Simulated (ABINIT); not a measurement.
LaSe:

```
CELL_PARAMETERS angstrom
0.00000 3.03000 3.03000
3.03000 0.00000 3.03000
3.03000 3.03000 0.00000
ATOMIC_POSITIONS crystal
La 0.00000 0.00000 0.00000
Se 0.50000 0.50000 0.50000
```

Base run:

```yaml
Program: ABINIT 10.8.3 (patched build)
Functional: AM05
Potentials_or_basis: JTH PAW PBE v2.0
Cutoff: 680 eV
k_mesh: 8 × 8 × 8
Occupations: fermi-dirac, width 0.05 eV
Spin: no spin polarisation
```

Its results: band gap on the k mesh none (metal or under the smearing width); pressure -1.0 GPa.

**Question.** The run is repeated on the same cell with these changes: functional from AM05 to SOGGA. What comes out?

**Answer.** Band gap on the k mesh none (metal or under the smearing width); pressure -2.2 GPa.

Caveats: the PAW data sets were made with another functional, which shifts forces and pressure a little; spin-orbit coupling is left out, which moves the levels of the heavy elements.

Wall time of the runs with 2 atoms in the input: SOGGA band structure, 2.2 min; AM05 band structure, 2.4 min. They ran on one thread of Arm Neoverse V1. Launch command: `abinit run.abi > log 2>&1`. This isn't a like-for-like benchmark. The hosts were shared, so the times are rough.
